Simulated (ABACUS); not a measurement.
Runs of ABACUS 3.10.1 on CuO (Tenorite). It takes space group Cc (No. 9, monoclinic). The conventional cell has a = 4.689 Å, b = 3.427 Å, c = 5.132 Å, α = 90.00°, β = 99.65°, γ = 90.00°. Around Cu (site symmetry 1) lie 4 O at 1.91 to 2.02 Å. O (site symmetry 1) has 4 Cu at 1.91 to 2.02 Å as nearest neighbours. 

```csv
potentials or basis,cutoff (eV),radial cutoff of the potentials (pseudo_rcut),gap on the mesh (eV),pressure (GPa),largest force (eV/Å)
"unnamed-code NC PBE, plane waves",1252,7 bohr,none,5.7,0.76
"PseudoDojo NC SR 0.4.1 PBE standard, plane waves",1252,7 bohr,none,5.5,0.76
"PseudoDojo NC SR 0.5 PBE stringent, plane waves",1429,7 bohr,none,5.5,0.76
"SPMS ONCV 1.0 PBE, plane waves",1252,7 bohr,none,6.1,0.77
"SG15 ONCV 1.2 PBE, plane waves",1252,7 bohr,none,(b),0.77
"GBRV ultrasoft 1.5 PBE, plane waves",544,10 bohr,none,(a),0.78
```

Alike in all rows: task single point; level PBE; no spin polarisation; cell as given; k mesh 7 × 7 × 4; smearing fermi-dirac 0.05 eV.

Task: Estimate the missing entries.

Result: (a) 6.9; (b) 5.8.

Caveats: the run has no spin polarisation; semilocal functionals often make such compounds metallic where correlation or magnetic order opens a gap, which also shifts bond lengths; there are fewer bands than atomic start orbitals, so a level may be missed at k points of high symmetry (some runs).

A gap of «none» marks a metal or a gap under the smearing width.

Timing: 6 timed runs behind this (PBE single point; inputs of 4 atoms) needed 43 to 58 s of wall time each (median 52 s), on 4 MPI ranks of Intel Xeon Platinum 8259CL (Skylake/Cascade Lake). The hosts were shared with other jobs.
